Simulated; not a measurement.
A crystal relaxed with r2SCAN+rVV10 in a PAW code has space group Pnma (No. 62) and a = 8.970 Å, b = 3.760 Å, c = 14.079 Å.

```
atom  site       x       y       z
  Sn    4c  0.3370  0.7500  0.5517
  Sn    4c  0.9789  0.7500  0.3318
  Xx    4c  0.4801  0.7500  0.3935
  Xx    4c  0.8368  0.7500  0.5041
  Xx    4c  0.2154  0.7500  0.7122
```

With r2SCAN the valence top lies at Γ–X (0.26 of the way from Γ) and the conduction bottom at T, 0.83 eV higher; the smallest vertical gap, at Γ–Z (0.90 of the way from Γ), is 0.93 eV. The lowest empty level at U lies only 22 meV higher, so the place of the conduction bottom isn't settled. HSE06 gives an indirect gap of 1.23 eV, from Γ–X (0.26 of the way from Γ) to T; the least direct gap is 1.32 eV at Γ–Z (0.90 of the way from Γ). The lowest empty level at U lies only 22 meV higher, so the place of the conduction bottom isn't settled. The PBE gap is indirect, 0.64 eV (Γ–X (0.30 of the way from Γ) to T), below the direct gap of 0.73 eV at Γ–Z (0.90 of the way from Γ). The lowest empty level at U lies only 15 meV higher, so the place of the conduction bottom isn't settled. Meshes: r2SCAN 4×8×2, HSE06 2×4×2, PBE 4×8×2. r2SCAN's ε∞ is 8.5, 8.9 and 8.5 along x, y and z.

Question: Which element is Xx?
A. Te
B. Se
C. O
D. S

Answer: D. Xx is S: Sn2S3 (Pnma) from a database of computed structures. Sn is surrounded by 6 S at 2.51–2.61 Å; Sn is surrounded by 4 S at 2.64–3.17 Å; S is surrounded by 4 Sn at 2.57–3.17 Å; S is surrounded by 3 Sn at 2.56–2.74 Å; S is surrounded by 3 Sn at 2.51–2.64 Å.

Calculated for a static, non-magnetic cell.

The runs are scalar-relativistic, without spin-orbit coupling.

Where an edge lies off the special points, it is a point of the mesh or the k point where a search put PBE's edge or least direct gap, reused for the other functionals, whose own edges may lie a little apart; PBE's own value is read along its path and can be a few hundredths of an eV high.

The meshes of the hybrids are coarse, so their gaps aren't converged to the digits shown.

For a response run the program warns that the ground state's bands aren't all converged, so ε∞ carries an extra error.

Timing: 7 timed runs behind this (inputs of 20 atoms) took 12 s to 3.1 min of wall time each (median 94 s), on one NVIDIA H100 GPU, with 2 threads of AMD EPYC 7R13 (Zen 3). Among them: r2SCAN single point, 12 s; PBE band structure, 24 s; r2SCAN+rVV10 relaxation, 75 s; HSE06 single point, 3.1 min. The times give a sense of scale, and aren't a controlled comparison. The hosts were shared, and the program was a development build.
